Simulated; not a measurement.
A run of the program:

The input input.yaml:

```yaml
crystal:
  lattice:
    - [-2.01653965, 2.01653965, 6.71838265]
    - [2.01653965, -2.01653965, 6.71838265]
    - [2.01653965, 2.01653965, -6.71838265]
  atoms:
    - { symbol: Ir, position: [0.0, 0.0, 0.0] }
    - { symbol: Ba, position: [0.64509312, 0.64509312, 0.0] }
    - { symbol: Ba, position: [0.35490688, 0.35490688, 0.0] }
    - { symbol: O, position: [0.0, 0.5, 0.5] }
    - { symbol: O, position: [0.84579416, 0.84579416, 0.0] }
    - { symbol: O, position: [0.15420584, 0.15420584, 0.0] }
    - { symbol: O, position: [0.5, 0.0, 0.5] }
hamiltonian:
  xc: pbesol
  pseudopotentials: { kind: paw }
kpoints:
  mp_grid: { grid: [9, 9, 9] }
scf:
  occupations: { method: fermi_dirac, width: 0.05 }
output:
  forces: true
  stress: true
  eigenvalues: true
  write_density: true
  write_potential: true
  elf: true
  volumetric_format: npy
relax:
  f_tol: 0.01
  max_steps: 40
  cell: { stress_tol: 0.05, p_target: 30.0 }
```

Potentials or basis: built-in PAW.

Command:

```bash
$ dft run input.yaml --threads 4 --pin off --max-ram 11264MiB --backend cpu --events-out ev --progress --plain --runs-dir out
```

Hardware: 4 threads of Arm Neoverse N1, on a shared host.

Question: How long does it take, and how much memory?

Answer: Run time: 110 s on 4 threads of Arm Neoverse N1, on a shared host, peak memory 0.63 GiB. Counts: scf iterations 66, plane waves 1777, k points 75, bands 38, ion steps 9.
